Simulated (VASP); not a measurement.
## SiC (Moissanite 3C): relaxation of cell and atoms with BLYP

Crystal: SiC (Moissanite 3C).

```xyz
2
Lattice="0.0000 2.1790 2.1790 2.1790 0.0000 2.1790 2.1790 2.1790 0.0000" Properties=species:S:1:pos:R:3 pbc="T T T"
Si    0.0000    0.0000    0.0000
C     3.2685    3.2685    3.2685
```

- Program: VASP 6.6.1
- Task: relaxation of cell and atoms
- Functional: BLYP
- Potentials or basis: VASP PAW PBE potentials, release 64 (Si, C)
- Cutoff: 600 eV
- k mesh: 10 × 10 × 10
- Occupations: fermi-dirac, width 0.05 eV
- Spin: no spin polarisation
- Further INCAR settings: ALGO = Normal; EDIFF = 1e-06; IBRION = 2; EDIFFG = -0.02; NSW = 60; ISIF = 3

```json
{
 "Relaxed volume": "10.76 Å³/atom",
 "Relaxed cell": "a = 3.122 Å, b = 3.122 Å, c = 3.122 Å, α = 60.00°, β = 60.00°, γ = 60.00°",
 "Space group after relaxing (to 0.05 Å)": "F-43m (No. 216)",
 "Energy gained by relaxing": "10.3 meV/atom",
 "Ionic steps": "3",
 "Pressure after relaxing": "0.0 GPa",
 "Band gap on the k mesh": "1.73 eV, indirect (least direct gap 4.79 eV)"
}
```

The path:
```tsv
step	energy change (eV)	largest force (eV/Å)	pressure (GPa)	volume (Å³)
1	0.0000	0.0000	8.29	20.69
2	-0.0027	0.0000	-6.79	22.34
3	-0.0206	0.0000	-0.03	21.52
```

Final structure:
```
Si C
1.0
     0.00000    2.20772    2.20772
     2.20772    0.00000    2.20772
     2.20772    2.20772    0.00000
Si C
1 1
Direct
  0.00000 0.00000 0.00000
  0.75000 0.75000 0.75000
```

Levels at points of the mesh, in eV from the valence-band top:
```csv
k point,band 1,band 2,band 3,band 4,band 5,band 6,band 7,band 8
"(0.00, 0.00, 0.00)",-14.97,0.00,0.00,0.00,5.94,7.12,7.12,7.12
"(0.50, 0.00, 0.00)",-11.60,-8.17,-1.04,-1.04,5.20,7.24,7.24,10.11
"(0.50, 0.50, 0.00)",-10.19,-7.60,-3.06,-3.06,1.73,4.40,13.62,13.62
```

Wall time 33 s on 1 thread of Intel(R) Xeon(R) Platinum 8375C CPU @ 2.90GHz (Ice Lake), with other jobs on the host, peak memory 0.15 GiB.

Caveat: the PAW data sets were made with another functional, which shifts forces and pressure a little. BLYP gives volumes clearly too large for solids.
